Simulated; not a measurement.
The system is LaS.

```
La S
1.0
     0.00000    2.92700    2.92700
     2.92700    0.00000    2.92700
     2.92700    2.92700    0.00000
La S
1 1
Direct
  0.00000 0.00000 0.00000
  0.50000 0.50000 0.50000
```

```yaml
Program: an electronic-structure code
Task: relaxation of cell and atoms
Functional: revPBE
Potentials_or_basis: built-in PAW
Cutoff: "420 eV (not typed: the program's choice for these potentials)"
k_mesh: 8 × 8 × 8
Occupations: fermi-dirac, width 0.05 eV
Spin: no spin polarisation
```

At the start: volume 25.08 Å³/atom.

Problem. Where does the relaxation end?

Solution. It ends after 4 steps and the volume is 25.90 Å³/atom (+3.3 %); space group Fm-3m (No. 225, to 0.05 Å).

The path:
```tsv
step	energy change (eV)	largest force (eV/Å)	volume (Å³)
1	0.0000	0.0000	50.15
2	-0.0130	0.0000	51.92
3	-0.0131	0.0000	51.81
4	-0.0132	0.0000	51.81
```

Final structure:
```yaml
crystal:
  lattice:
    - [0.00000, 2.95888, 2.95888]
    - [2.95888, 0.00000, 2.95888]
    - [2.95888, 2.95888, 0.00000]
  atoms:
    - { symbol: La, position: [0.00000, 0.00000, 0.00000] }
    - { symbol: S, position: [0.50000, 0.50000, 0.50000] }
```

Caveat: the plane-wave basis is chosen anew once the cell has moved, so the energies of steps on either side of that aren't comparable; the PAW data sets come from PBE, with cores solved anew for the run's functional, which leaves a small shift of forces and pressure.

The revPBE cell relaxation behind this (2 atoms in its input) took 3.5 s on 2 threads of Arm Neoverse V1, with a peak memory of 0.33 GiB. Command: `dft run input.yaml --threads 2 --pin off --max-ram 5120MiB --backend cpu --events-out ev --progress --plain --runs-dir out`. The host was shared, so the time is rough. The program was a development build.
